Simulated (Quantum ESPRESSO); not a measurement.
# TiMo (Cmmm) in Quantum ESPRESSO: a series of runs

The runs below take TiMo through band structure, single point, equation of state, with PBEsol, LDA.

All numbers are computed with Quantum ESPRESSO 7.5; they aren't measurements. Logs are shortened: lines on timing, memory, paths and dates and some standing lists are left out, and cuts for length are marked.

### 1 The crystal as given

It takes space group Cmmm (No. 65, orthorhombic). The conventional cell has a = 3.187 Å, b = 4.721 Å, c = 4.251 Å, α = 90.00°, β = 90.00°, γ = 90.00°. Mo (site symmetry mmm) has 4 Ti at 2.66 Å and 4 Mo at 2.85 Å as nearest neighbours. Ti (site symmetry mmm) has 4 Mo at 2.66 Å and 4 Ti at 2.85 Å as nearest neighbours.

The cell comes from a database or a generator and needn't be the stable form of this composition.

### 2 Band structure, PBEsol

pw.in reads:

```
&CONTROL
  calculation = 'scf'
  prefix = 'pwscf'
  outdir = './tmp'
  pseudo_dir = './pseudo'
  tprnfor = .true.
  tstress = .true.
  disk_io = 'low'
/
&SYSTEM
  ibrav = 0
  celldm(1) = 8
  nat = 2
  ntyp = 2
  ecutwfc = 45
  ecutrho = 360
  nbnd = 20
  occupations = 'smearing'
  smearing = 'fd'
  degauss = 0.00367493
/
&ELECTRONS
  conv_thr = 4d-10
  electron_maxstep = 120
  mixing_beta = 0.5
/
ATOMIC_SPECIES
Mo    95.9500 mo_pbesol_v1.uspp.F.UPF
Ti    47.8670 ti_pbesol_v1.4.uspp.F.UPF
CELL_PARAMETERS alat
  0.3764268299840  -0.5575690893728   0.0000000000000
  0.3764268299840   0.5575690893728   0.0000000000000
  0.0000000000000   0.0000000000000   1.0040874341854
ATOMIC_POSITIONS crystal
Mo     0.0000000000    0.0000000000    0.0000000000
Ti     0.5000000000    0.5000000000    0.5000000000
K_POINTS automatic
10 10 6 0 0 0
```

bands.in reads:

```
&CONTROL
  calculation = 'bands'
  prefix = 'pwscf'
  outdir = './tmp'
  pseudo_dir = './pseudo'
  disk_io = 'low'
  verbosity = 'high'
/
&SYSTEM
  ibrav = 0
  celldm(1) = 8
  nat = 2
  ntyp = 2
  ecutwfc = 45
  ecutrho = 360
  nbnd = 20
  occupations = 'smearing'
  smearing = 'fd'
  degauss = 0.00367493
/
&ELECTRONS
  conv_thr = 1d-08
  electron_maxstep = 120
  mixing_beta = 0.5
  diago_full_acc = .true.
  startingwfc = 'random'
/
ATOMIC_SPECIES
Mo    95.9500 mo_pbesol_v1.uspp.F.UPF
Ti    47.8670 ti_pbesol_v1.4.uspp.F.UPF
CELL_PARAMETERS alat
  0.3764268299840  -0.5575690893728   0.0000000000000
  0.3764268299840   0.5575690893728   0.0000000000000
  0.0000000000000   0.0000000000000   1.0040874341854
ATOMIC_POSITIONS crystal
Mo     0.0000000000    0.0000000000    0.0000000000
Ti     0.5000000000    0.5000000000    0.5000000000
K_POINTS crystal
60
 0.0000000000  0.0000000000  0.0000000000 1
 0.0519924614  0.0519924614  0.0000000000 1
 0.1039849228  0.1039849228  0.0000000000 1
 0.1559773841  0.1559773841  0.0000000000 1
 0.2079698455  0.2079698455  0.0000000000 1
 0.2599623069  0.2599623069  0.0000000000 1
 0.3119547683  0.3119547683  0.0000000000 1
 0.3639472297  0.3639472297  0.0000000000 1
 0.2426314865  0.4092981531  0.0000000000 1
 0.1213157432  0.4546490766  0.0000000000 1
 0.0000000000  0.5000000000  0.0000000000 1
 0.0000000000  0.5000000000  0.1666666667 1
 0.0000000000  0.5000000000  0.3333333333 1
 0.0000000000  0.5000000000  0.5000000000 1
 0.0909868074  0.4659868074  0.5000000000 1
 0.1819736148  0.4319736148  0.5000000000 1
 0.2729604223  0.3979604223  0.5000000000 1
 0.3639472297  0.3639472297  0.5000000000 1
 0.3119547683  0.3119547683  0.5000000000 1
 0.2599623069  0.2599623069  0.5000000000 1
 0.2079698455  0.2079698455  0.5000000000 1
 0.1559773841  0.1559773841  0.5000000000 1
 0.1039849228  0.1039849228  0.5000000000 1
 0.0519924614  0.0519924614  0.5000000000 1
 0.0000000000  0.0000000000  0.5000000000 1
 0.0000000000  0.0000000000  0.3333333333 1
 0.0000000000  0.0000000000  0.1666666667 1
 0.0000000000  0.0000000000  0.0000000000 1
-0.0714285714  0.0714285714  0.0000000000 1
-0.1428571429  0.1428571429  0.0000000000 1
-0.2142857143  0.2142857143  0.0000000000 1
-0.2857142857  0.2857142857  0.0000000000 1
-0.3571428571  0.3571428571  0.0000000000 1
-0.4285714286  0.4285714286  0.0000000000 1
-0.5000000000  0.5000000000  0.0000000000 1
-0.4546490766  0.5453509234  0.0000000000 1
-0.4092981531  0.5907018469  0.0000000000 1
-0.3639472297  0.6360527703  0.0000000000 1
-0.3639472297  0.6360527703  0.1250000000 1
-0.3639472297  0.6360527703  0.2500000000 1
-0.3639472297  0.6360527703  0.3750000000 1
-0.3639472297  0.6360527703  0.5000000000 1
-0.4092981531  0.5907018469  0.5000000000 1
-0.4546490766  0.5453509234  0.5000000000 1
-0.5000000000  0.5000000000  0.5000000000 1
-0.5000000000  0.5000000000  0.4000000000 1
-0.5000000000  0.5000000000  0.3000000000 1
-0.5000000000  0.5000000000  0.2000000000 1
-0.5000000000  0.5000000000  0.1000000000 1
-0.5000000000  0.5000000000  0.0000000000 1
 0.0000000000  0.0000000000  0.5000000000 1
-0.0555555556  0.0555555556  0.5000000000 1
-0.1111111111  0.1111111111  0.5000000000 1
-0.1666666667  0.1666666667  0.5000000000 1
-0.2222222222  0.2222222222  0.5000000000 1
-0.2777777778  0.2777777778  0.5000000000 1
-0.3333333333  0.3333333333  0.5000000000 1
-0.3888888889  0.3888888889  0.5000000000 1
-0.4444444444  0.4444444444  0.5000000000 1
-0.5000000000  0.5000000000  0.5000000000 1
```

Potentials or basis: GBRV 1.5 PBEsol.

Run with:

```sh
$ OMP_NUM_THREADS=1 mpirun -n 2 pw.x -nk 2 -in pw.in > pw.out
$ OMP_NUM_THREADS=1 mpirun -n 2 pw.x -nk 2 -in bands.in > bands.out
```

pw.out:

```text
This program is part of the open-source Quantum ESPRESSO suite
     for quantum simulation of materials; please cite
[... 6 lines left out ...]
     using ibrav=0 with symmetry is DISCOURAGED, use correct ibrav instead

     K-points division:     npool     =       2
     Subspace diagonalization in iterative solution of the eigenvalue problem:
     a serial algorithm will be used

     G-vector sticks info
     --------------------
     sticks:   dense  smooth     PW     G-vecs:    dense   smooth      PW
     Sum         773     383    133                24917     8793    1721

     Using Slab Decomposition

     bravais-lattice index     =            0
     lattice parameter (alat)  =       8.0000  a.u.
     unit-cell volume          =     215.7997 (a.u.)^3
     number of atoms/cell      =            2
     number of atomic types    =            2
     number of electrons       =        26.00
     number of Kohn-Sham states=           20
     kinetic-energy cutoff     =      45.0000  Ry
     charge density cutoff     =     360.0000  Ry
     scf convergence threshold =      4.0E-10
     mixing beta               =       0.5000
     number of iterations used =            8  plain     mixing
     Exchange-correlation= SLA  PW   PSX  PSC
                           (   1   4  10   8   0   0   0)

     celldm(1)=   8.000000  celldm(2)=   0.000000  celldm(3)=   0.000000
     celldm(4)=   0.000000  celldm(5)=   0.000000  celldm(6)=   0.000000

     crystal axes: (cart. coord. in units of alat)
               a(1) = (   0.376427  -0.557569   0.000000 )
               a(2) = (   0.376427   0.557569   0.000000 )
               a(3) = (   0.000000   0.000000   1.004087 )

     reciprocal axes: (cart. coord. in units 2 pi/alat)
               b(1) = (  1.328279 -0.896750  0.000000 )
               b(2) = (  1.328279  0.896750 -0.000000 )
               b(3) = ( -0.000000  0.000000  0.995929 )

     PseudoPot. # 1 for Mo read from file:
     mo_pbesol_v1.uspp.F.UPF
     Pseudo is Ultrasoft + core correction, Zval = 14.0
     Generated by new atomic code, or converted to UPF format
     Using radial grid of  889 points,  6 beta functions with:
                l(1) =   0
                l(2) =   0
                l(3) =   1
                l(4) =   1
                l(5) =   2
                l(6) =   2
     Q(r) pseudized with  6 coefficients,  rinner =    1.000   1.000   1.000
                                                       1.000   1.000

     PseudoPot. # 2 for Ti read from file:
     ti_pbesol_v1.4.uspp.F.UPF
     Pseudo is Ultrasoft + core correction, Zval = 12.0
     Generated by new atomic code, or converted to UPF format
     Using radial grid of  851 points,  6 beta functions with:
                l(1) =   0
                l(2) =   0
                l(3) =   1
                l(4) =   1
                l(5) =   2
                l(6) =   2
     Q(r) pseudized with  6 coefficients,  rinner =    1.000   1.000   1.000
                                                       1.000   1.000

     atomic species   valence    mass     pseudopotential
     Mo               14.00    95.95000     Mo( 1.00)
     Ti               12.00    47.86700     Ti( 1.00)

      8 Sym. Ops., with inversion, found

   Cartesian axes

     site n.     atom                  positions (alat units)
         1        Mo     tau(   1) = (   0.0000000   0.0000000   0.0000000  )
         2        Ti     tau(   2) = (   0.3764268   0.0000000   0.5020437  )

     number of k points=   124  Fermi-Dirac smearing, width (Ry)=  0.0037

     Number of k-points >= 100: set verbosity='high' to print them.

     Dense  grid:    24917 G-vectors     FFT dimensions: (  36,  36,  50)

     Smooth grid:     8793 G-vectors     FFT dimensions: (  24,  24,  36)

     Check: negative core charge=   -0.000011

     Initial potential from superposition of free atoms

     starting charge      24.9990, renormalised to      26.0000

     negative rho (up, down):  7.014E-04 0.000E+00
[... 63 lines left out ...]
     Davidson diagonalization with overlap
     ethr =  1.73E-04,  avg # of iterations =  1.6

     negative rho (up, down):  5.732E-04 0.000E+00

     total energy              =    -258.50848164 Ry
     estimated scf accuracy    <       0.18055013 Ry

     iteration # 11     ecut=    45.00 Ry     beta= 0.50
     Davidson diagonalization with overlap
     ethr =  1.73E-04,  avg # of iterations =  1.1

     negative rho (up, down):  5.708E-04 0.000E+00

     total energy              =    -258.50119738 Ry
     estimated scf accuracy    <       0.10051143 Ry

     iteration # 12     ecut=    45.00 Ry     beta= 0.50
     Davidson diagonalization with overlap
     ethr =  1.73E-04,  avg # of iterations =  1.0

     negative rho (up, down):  5.496E-04 0.000E+00

     total energy              =    -258.49254337 Ry
     estimated scf accuracy    <       0.04987756 Ry

     iteration # 13     ecut=    45.00 Ry     beta= 0.50
     Davidson diagonalization with overlap
     ethr =  1.73E-04,  avg # of iterations =  1.1

     negative rho (up, down):  5.505E-04 0.000E+00

     total energy              =    -258.49732026 Ry
     estimated scf accuracy    <       0.00033375 Ry

     iteration # 14     ecut=    45.00 Ry     beta= 0.50
     Davidson diagonalization with overlap
     ethr =  1.28E-06,  avg # of iterations =  3.5

     negative rho (up, down):  5.479E-04 0.000E+00

     total energy              =    -258.49752217 Ry
     estimated scf accuracy    <       0.00130480 Ry

     iteration # 15     ecut=    45.00 Ry     beta= 0.50
     Davidson diagonalization with overlap
     ethr =  1.28E-06,  avg # of iterations =  1.0

     negative rho (up, down):  5.414E-04 0.000E+00

     total energy              =    -258.49742836 Ry
     estimated scf accuracy    <       0.00047659 Ry

     iteration # 16     ecut=    45.00 Ry     beta= 0.50
     Davidson diagonalization with overlap
     ethr =  1.28E-06,  avg # of iterations =  1.9

     negative rho (up, down):  5.419E-04 0.000E+00

     total energy              =    -258.49748049 Ry
     estimated scf accuracy    <       0.00000251 Ry

     iteration # 17     ecut=    45.00 Ry     beta= 0.50
     Davidson diagonalization with overlap
     ethr =  9.64E-09,  avg # of iterations =  2.2

     negative rho (up, down):  5.422E-04 0.000E+00

     total energy              =    -258.49748124 Ry
     estimated scf accuracy    <       0.00000018 Ry

     iteration # 18     ecut=    45.00 Ry     beta= 0.50
     Davidson diagonalization with overlap
     ethr =  6.93E-10,  avg # of iterations =  2.0

     negative rho (up, down):  5.421E-04 0.000E+00

     total energy              =    -258.49748127 Ry
     estimated scf accuracy    <       0.00000001 Ry

     iteration # 19     ecut=    45.00 Ry     beta= 0.50
     Davidson diagonalization with overlap
     ethr =  5.15E-11,  avg # of iterations =  2.0

     negative rho (up, down):  5.421E-04 0.000E+00

     total energy              =    -258.49748127 Ry
     estimated scf accuracy    <          1.1E-09 Ry

     iteration # 20     ecut=    45.00 Ry     beta= 0.50
     Davidson diagonalization with overlap
     ethr =  4.05E-12,  avg # of iterations =  2.0

     negative rho (up, down):  5.421E-04 0.000E+00

     End of self-consistent calculation

     Number of k-points >= 100: set verbosity='high' to print the bands.

     the Fermi energy is    17.1897 ev

!    total energy              =    -258.49748127 Ry
     estimated scf accuracy    <          8.6E-11 Ry
     smearing contrib. (-TS)   =      -0.00132865 Ry
     internal energy E=F+TS    =    -258.49615262 Ry

     The total energy is F=E-TS. E is the sum of the following terms:
     one-electron contribution =     -57.53962410 Ry
     hartree contribution      =      41.58117751 Ry
     xc contribution           =     -37.13407370 Ry
     ewald contribution        =    -205.40363233 Ry

     convergence has been achieved in  20 iterations

     negative rho (up, down):  5.421E-04 0.000E+00

     Forces acting on atoms (cartesian axes, Ry/au):

     atom    1 type  1   force =     0.00000000    0.00000000    0.00000000
     atom    2 type  2   force =     0.00000000    0.00000000    0.00000000

     Total force =     0.000000     Total SCF correction =     0.000000

     Computing stress (Cartesian axis) and pressure

     negative rho (up, down):  5.421E-04 0.000E+00
          total   stress  (Ry/bohr**3)                   (kbar)     P=      -69.82
  -0.00047495  -0.00000000   0.00000000          -69.87       -0.00        0.00
   0.00000000  -0.00054465   0.00000000            0.00      -80.12        0.00
   0.00000000   0.00000000  -0.00040436            0.00        0.00      -59.48

=------------------------------------------------------------------------------=
   JOB DONE.
=------------------------------------------------------------------------------=
```

Wall time 41 s (2 MPI ranks of Arm Neoverse V2, shared host); peak memory 0.22 GiB.

Results:

```yaml
Free_energy: -3517.0374 eV
Pressure: -7.0 GPa
Band_gap_on_the_k_mesh: none (metal or under the smearing width)
```

Levels at the corners of the path, in eV from the Fermi level:
```
point  band 10  band 11  band 12  band 13  band 14  band 15
    Γ    -3.78    -1.72    -0.45     0.00     1.09     2.35
    X    -2.74    -2.38    -1.75    -0.55     2.04     2.83
    S    -1.88    -1.78    -1.33    -0.26     0.11     1.69
    R    -3.70    -1.80    -1.18     1.56     2.03     2.66
    A    -1.88    -1.76    -1.46    -1.08    -0.60     3.07
    Z    -3.78    -1.25    -0.36     0.36     0.87     1.24
    Γ    -3.78    -1.72    -0.45     0.00     1.09     2.35
    Y    -3.53    -3.23    -1.84     0.99     3.25     3.69
   X1    -2.74    -2.38    -1.75    -0.55     2.04     2.83
   A1    -1.88    -1.76    -1.46    -1.08    -0.60     3.07
    T    -2.75    -1.55    -1.14     0.10     1.13     1.28
    Y    -3.53    -3.23    -1.84     0.99     3.25     3.69
    Z    -3.78    -1.25    -0.36     0.36     0.87     1.24
    T    -2.75    -1.55    -1.14     0.10     1.13     1.28
```

### 3 Single point, LDA, 15.03 Å³/atom

pw.in reads:

```
&CONTROL
  calculation = 'scf'
  prefix = 'pwscf'
  outdir = './tmp'
  pseudo_dir = './pseudo'
  tprnfor = .true.
  tstress = .true.
  disk_io = 'nowf'
/
&SYSTEM
  ibrav = 0
  nat = 2
  ntyp = 2
  ecutwfc = 45
  ecutrho = 360
  nbnd = 20
  occupations = 'smearing'
  smearing = 'fd'
  degauss = 0.00367493
/
&ELECTRONS
  conv_thr = 4d-10
  electron_maxstep = 120
  mixing_beta = 0.5
/
ATOMIC_SPECIES
Mo    95.9500 mo_lda_v1.uspp.F.UPF
Ti    47.8670 ti_lda_v1.4.uspp.F.UPF
CELL_PARAMETERS angstrom
   1.5610409944   -2.3122374295    0.0000000000
   1.5610409944    2.3122374295    0.0000000000
   0.0000000000    0.0000000000    4.1639477367
ATOMIC_POSITIONS crystal
Mo     0.0000000000    0.0000000000    0.0000000000
Ti     0.5000000000    0.5000000000    0.5000000000
K_POINTS automatic
10 10 6 0 0 0
```

Potentials or basis: GBRV 1.5 LDA.

Run with:

```sh
$ OMP_NUM_THREADS=1 mpirun -n 2 pw.x -nk 2 -in pw.in > pw.out
```

Run time: 27 s. Hardware: 2 MPI ranks of Arm Neoverse V2, shared host; peak memory 0.2 GiB.

Results (log left out):

| Quantity | Value |
| --- | --- |
| Free energy | -3520.5608 eV |
| Pressure | -0.8 GPa |
| Band gap on the k mesh | none (metal or under the smearing width) |

### 4 Single point, LDA, 15.35 Å³/atom

pw.in: that of step 3 with these lines changed.

```diff
@@ -29,5 +29,5 @@
 CELL_PARAMETERS angstrom
-   1.5610409944   -2.3122374295    0.0000000000
-   1.5610409944    2.3122374295    0.0000000000
-   0.0000000000    0.0000000000    4.1639477367
+   1.5720346031   -2.3285213281    0.0000000000
+   1.5720346031    2.3285213281    0.0000000000
+   0.0000000000    0.0000000000    4.1932722785
 ATOMIC_POSITIONS crystal
```

Run with:

```sh
$ OMP_NUM_THREADS=1 mpirun -n 2 pw.x -nk 2 -in pw.in > pw.out
```

Wall time 28 s (2 MPI ranks of Arm Neoverse V2, shared host); peak memory 0.22 GiB.

It converged, with:

```
Free energy            : -3520.5506 eV
Pressure               : -4.8 GPa
Band gap on the k mesh : none (metal or under the smearing width)
```

[end of part 1 of 2]
